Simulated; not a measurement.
Input and command of a calculation (plane waves; scalar-relativistic PAW potentials unless the input names others):

```yaml
crystal:
  lattice:
    - [3.8529985253, 0.0, 0.0]
    - [0.0, 3.8529985253, 0.0]
    - [1.9264992627, 1.9264992627, 2.735682403]
  atoms:
    - { symbol: In, position: [0.5, 0.5, 0.0] }
    - { symbol: P, position: [0.0, 0.0, 0.0] }
basis:
  ecutwfc: 420
kpoints:
  mp_grid: { grid: [9, 9, 13] }
hamiltonian:
  xc: lda+u
scf:
  occupations: { method: gaussian, width: 0.1 }
  max_iter: 100
output:
  forces: true
  eigenvalues: true
  stress: true
```

```bash
dft run input.yaml --threads 2 --pin off --max-ram 6144MiB --backend cpu --events-out ev --progress --plain --runs-dir out
```

Q: What will the program do with this input?

A: The program refuses it, because of an unknown functional (hamiltonian.xc: "pbesol" → "lda+u"). With the sound run's settings it is accepted.

Abridged log:
```
Error: YAML parse error: error: line 14 column 7: hamiltonian.xc: unknown variant `lda+u`, expected one of `lda`, `lda-pw`, `pw92`, `pbe`, `pbesol`, `rpbe`, `revpbe`, `blyp`, `pbe0`, `revpbe0`, `b3lyp`, `b3lyp5`, `hse06`, `wpbeh`, `hiss`, `lc_wpbe`, `cam_b3lyp`, `hf`, `r2scan`, `r2scanh`, `r2scan0`, `r2scan50`
  --> <input>:14:7
   |
12 |   mp_grid: { grid: [9, 9, 13] }
13 | hamiltonian:
14 |   xc: lda+u
   |       ^ hamiltonian.xc: unknown variant `lda+u`, expected one of `lda`, `lda-pw`, `pw92`, `pbe`, `pbesol`, `rpbe`, `revpbe`, `blyp`, `pbe0`, `revpbe0`, `b3lyp`, `b3lyp5`, `hse06`, `wpbeh`, `hiss`, `lc_wpbe`, `cam_b3lyp`, `hf`, `r2scan`, `r2scanh`, `r2scan0`, `r2scan50`
15 | scf:
16 |   occupations: { method: gaussian, width: 0.1 }
   |
```